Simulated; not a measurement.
Turn this script for the program, Python API into the input file that the command-line program reads.

`alas.py`:
```python
'''Geometry optimisation of AlAs from a disturbed start.'''

import dft as az
from ase import Atoms
from ase.data import atomic_numbers
from ase.io import write
import numpy as np
import spglib

atoms = Atoms(
    ['Al', 'As'],
    scaled_positions=[
        [0.0, 0.0, 0.0],
        [0.25, 0.25, 0.25],
    ],
    cell=[
        [0.0, 2.8304, 2.8304],
        [2.8304, 0.0, 2.8304],
        [2.8304, 2.8304, 0.0],
    ],
    pbc=True,
)
alas = az.Crystal.from_ase(atoms)
atoms.rattle(stdev=0.05, seed=72)
# break the symmetry with a seeded rattle

model = (
    alas.calculation()
    .functional('pbe')
    .basis(80)
    .kpoints(4)  # sampling of the Brillouin zone
    .occupations('fixed')  # no smearing
    .scf(max_iterations=60)
    .relax(max_steps=30)
    .density()
)
steps = []


def collect(event):
    if event['event'] == 'relax_step':
        steps.append(event['data'])


result = model.session().plan().execute(on_event=collect)
summary = result.report
print('step   energy (eV)     max comp. (eV/A)  SCF')
for s in steps:
    print(f'{s["step"]:4d} {s["lagrangian_ev"]:15.5f} {s["allowed_force_max_ev_ang"]:12.4f} {s["n_scf"]:5d}')

first, last = steps[0], steps[-1]
symbols = [site.symbol for site in result.lattice.sites]
print(f'energy gained {first["lagrangian_ev"] - last["lagrangian_ev"]:.4f} eV in {len(steps) - 1} steps')

relaxed = Atoms(symbols, positions=[site.position_ang for site in result.lattice.sites], cell=result.lattice.cell_ang, pbc=True)
write('relaxed.extxyz', relaxed, format='extxyz')

fractions = [site.position_frac for site in result.lattice.sites]
numbers = [atomic_numbers[s] for s in symbols]
for tolerance in (1e-3, 1e-2, 1e-1):
    print(f'space group at {tolerance} A:', spglib.get_spacegroup((result.lattice.cell_ang, fractions, numbers), symprec=tolerance))

print(f'free energy      {summary["free_energy_ev"]:.5f} eV')
print(f'per atom         {summary["free_energy_ev"] / len(result.lattice.sites):.5f} eV')
print(f'SCF iterations   {summary["n_iterations"]}  (converged: {summary["converged"]})')

rho = result.density()
total = sum(ch.density_e_per_ang3 for ch in rho.channels[:2]) if len(rho.channels) < 3 else rho.channels[0].density_e_per_ang3
print('grid', rho.dims, 'electrons', round(float(total.mean() * rho.cell_volume_ang3), 4))
profile = total.mean(axis=(0, 1))
print('planar average along grid axis 2 (e/A^3):')
print(np.array2string(profile[:: max(len(profile) // 16, 1)], precision=4))
```

Running `python alas.py` prints:
```text
DeckWarning: basis.ecutwfc = 80 eV is below the records' recommended 420 eV, and the density's cutoff is lower with it unless basis.ecutrho_ratio is high enough to keep the records' density cutoff: compare with a run at a higher cutoff
step   energy (eV)     max comp. (eV/A)  SCF
   1     -5090.19501       0.0000     9
energy gained 0.0000 eV in 0 steps
space group at 0.001 A: F-43m (216)
space group at 0.01 A: F-43m (216)
space group at 0.1 A: F-43m (216)
free energy      -5090.19501 eV
per atom         -2545.09751 eV
SCF iterations   9  (converged: True)
grid (12, 12, 12) electrons 18.0
planar average along grid axis 2 (e/A^3):
[0.281  0.4688 0.87   1.1293 0.8425 0.4308 0.253  0.1335 0.0651 0.0728
 0.0698 0.1463]
```
(Warnings from the package without file and line.)

`input.yaml`:
```yaml
crystal:
  lattice:
    - [0.0, 2.8304, 2.8304]
    - [2.8304, 0.0, 2.8304]
    - [2.8304, 2.8304, 0.0]
  atoms:
    - { symbol: Al, position: [0.0, 0.0, 0.0] }
    - { symbol: As, position: [0.25, 0.25, 0.25] }
basis:
  ecutwfc: 80.0
kpoints:
  mp_grid:
    grid: [4, 4, 4]
hamiltonian:
  xc: pbe
scf:
  max_iter: 60
  occupations:
    method: fixed
relax:
  max_steps: 30
output:
  write_density: true
```

Notes:
- The input holds a mistake (the plane-wave cutoff is far below what the potentials need), so what it prints is no property of AlAs.
- Forces vanish by symmetry, so the ions can't move, and the end may be a saddle.
- The k-point mesh is coarse, and energy and stress weren't tested for convergence.
- Energies along a relaxation are free energies. A last row that repeats the one before re-solves the same geometry more tightly.
- Densities and potentials on the grid are those of the valence electrons, and inside the cores they hang on the potentials used.
- The structure is a deposited one; some such entries were measured under pressure or heat, so a shift against it needn't be the functional's error alone.
- Finished in 1.3 s on 1 thread of Arm Neoverse V1, on a shared host, peak memory 0.36 GiB.

(Lines on the test bed's own set-up are left out of the output.)
